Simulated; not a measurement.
Runs of the program on CrN. The structure is cubic, space group F-43m (No. 216). The conventional cell has a = 4.400 Å, b = 4.400 Å, c = 4.400 Å, α = 90.00°, β = 90.00°, γ = 90.00°. Cr (site symmetry -43m) has 4 N at 1.91 Å as nearest neighbours. N (site symmetry -43m) has 4 Cr at 1.91 Å as nearest neighbours. The cell comes from a database or a generator and needn't be the stable form of this composition.

```tsv
task	level	U	cell	k mesh	hubbard projectors	double counting	q mesh	points for each segment of the path	mesh quality	gap on the mesh (eV)	pressure (GPa)	moment (μB)	relaxed volume (Å³/atom)
phonons	LDA	-	as given	7 × 7 × 7	-	-	-	-	not flagged	none	-	1.70	-
relaxation of cell and atoms	PBEsol+U	Cr d U = 3 eV	relaxed	10 × 10 × 10	ortho-atomic (the default)	fll (the default)	-	-	not flagged	none	0.0	2.36	10.70
phonons	PBEsol	-	as given	10 × 10 × 10	-	-	2 × 2 × 2	8	not flagged	none	-	1.87	-
relaxation of cell and atoms	PBEsol+U	Cr d U = 8 eV	relaxed	10 × 10 × 10	ortho-atomic (the default)	fll (the default)	-	-	not flagged	none	0.0	3.00	(b)
single point	PBEsol0	-	as given	5 × 5 × 5	-	-	-	-	coarse	none	-	(a)	-
```

Alike in all rows: potentials or basis built-in PAW; spin collinear, ferromagnetic start; cutoff (eV) 420; smearing fermi-dirac 0.05 eV.

Q: Estimate the missing entries.

A: (a) 1.96; (b) 12.66.

Caveats: some runs use coarse meshes; a cell with one magnetic atom can't hold antiferromagnetic order, which such compounds often take; the PAW data sets come from PBE, with cores solved anew for the run's functional, which leaves a small shift of forces and pressure; the magnetic or orbital state may not be the lowest (some runs); the plane-wave basis is chosen anew once the cell has moved, so the energies of steps on either side of that aren't comparable (some runs); the volume moved by over 15 % (some runs).

A k mesh can miss the band edges.

A gap of «none» marks a metal or a gap under the smearing width.

Not every run made on this cell is shown here.

Wall times: LDA phonon run, 16 s on 2 threads; PBEsol0 single point (2 atoms), 18 s on one NVIDIA H100 GPU, with 2 threads; PBEsol+U cell relaxation (2 runs, 2 atoms), 35 to 38 s each on 2 threads; PBEsol phonon run, 57 s on 2 threads. They ran on 2 threads of various AMD EPYC, Arm Neoverse and Intel Xeon processors, plus one NVIDIA H100 GPU for one of the runs. Launch command of the longest: `dft run input.yaml --threads 2 --pin off --max-ram 5632MiB --backend cpu --events-out ev --progress --plain --runs-dir out`. Each time covers all that its run computed. The hosts were shared with other jobs. The program was a development build.
